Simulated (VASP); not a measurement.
SmAs: equation of state with PBE

Crystal: SmAs.

```
CELL_PARAMETERS angstrom
3.84854 0.00000 0.00000
0.00000 3.84854 0.00000
0.00000 0.00000 3.21047
ATOMIC_POSITIONS crystal
Sm 0.00000 0.00000 0.00000
As 0.50000 0.50000 0.50000
```

The cell comes from a database or a generator and needn't be the stable form of this composition.

```
Program                : VASP 6.6.1
Task                   : equation of state
Functional             : PBE
Potentials or basis    : VASP PAW PBE potentials, release 64 (Sm, As)
Cutoff                 : 520 eV
k mesh                 : 7 × 7 × 8
Occupations            : fermi-dirac, width 0.05 eV
Spin                   : collinear spin, ferromagnetic start
Starting moments       : [5.0, 0.0] μB
Further INCAR settings : ALGO = Normal; EDIFF = 1e-07; NBANDS = 22
```

```json
{
 "Equilibrium volume": "24.33 Å³/atom",
 "Bulk modulus at fixed shape and positions": "56 GPa",
 "Pressure derivative of the bulk modulus": "4.2"
}
```

Energy against volume, from the lowest point:
| volume (Å³/atom) | energy (meV/atom) |
| --- | --- |
| 22.349 | 32.29 |
| 22.824 | 17.94 |
| 23.300 | 8.06 |
| 23.775 | 2.21 |
| 24.251 | 0.00 |
| 24.727 | 1.06 |
| 25.202 | 5.09 |

All runs of the series together: 12 min on 1 thread of AMD EPYC 9R45 96-Core Processor (Zen 5), with other jobs on the host.

Caveat: the magnetic or orbital state may not be the lowest; the cell was scaled at fixed shape and fractional positions, which overstates the stiffness of a crystal with free parameters, most of all of layers and chains; without U or exact exchange the f levels are misplaced, which can close gaps and shift moments and volumes. The state reached can hang on the start; a lower one may exist.
